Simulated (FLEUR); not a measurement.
# LaN under changes of volume

One of the cells (18.666 Å³/atom); the others are scaled copies at fixed shape and fractional positions:

```
La N
1.0
     4.45848    0.00000    0.00000
     0.00000    4.45848    0.00000
     0.00000    0.00000    3.75611
La N
2 2
Direct
  0.00000 0.50000 0.73851
  0.50000 0.00000 0.26149
  0.00000 0.00000 0.00000
  0.50000 0.50000 0.00000
```

The cell comes from a database or a generator and needn't be the stable form of this composition.

```yaml
Program: FLEUR MaX-R8.1 (later development tree)
Functional: PBEsol
Potentials_or_basis: all-electron
Basis: FLAPW
Kmax: 4.42 1/bohr
k_mesh: 6 × 6 × 7
Occupations: fermi-dirac, width 0.05 eV
Spin: no spin polarisation
```

```csv
volume (Å³/atom),energy over the lowest point (meV/atom),gap on the mesh (eV)
17.546,3.96,1.61
17.919,0.00,1.62
18.293,?,?
18.666,9.05,1.62
19.039,20.89,1.59
19.413,37.00,1.52
19.786,56.86,1.44
```

**Question.** What does the run at 18.293 Å³/atom give?

**Answer.** Energy over the lowest point 1.93 meV/atom; gap on the mesh 1.62 eV.

Worked out: A Birch-Murnaghan fit of order 3 (a polynomial in V^(-2/3)) to the other rows has its minimum at 17.98 Å³/atom with B0 = V·E''(V) = 119 GPa and B' = 4.3 at fixed shape and positions, which overstates the stiffness. It gives 1.90 meV/atom at 18.293 Å³/atom, against the run's 1.93. A parabola through the other rows of the gap, of slope -0.312 eV per unit of ln V there, gives 1.64 eV, against the run's 1.62.

Energies are extrapolated to zero smearing.

Caveats: spin-orbit coupling is left out, which moves the levels of the heavy elements; an odd mesh through Γ misses points on the zone boundary, where band edges often lie.

Timing: 7 timed runs behind this (PBEsol equation of state; inputs of 4 atoms) needed 39 to 53 s of wall time each (median 49 s), on 4 MPI ranks of Intel Xeon Platinum 8488C (Sapphire Rapids). Launch command: `inpgen -f crystal.txt -profile fastHighL; mpirun -n 4 fleur_MPI -pe_per_kpt 1`. The hosts were shared, so the times are rough.
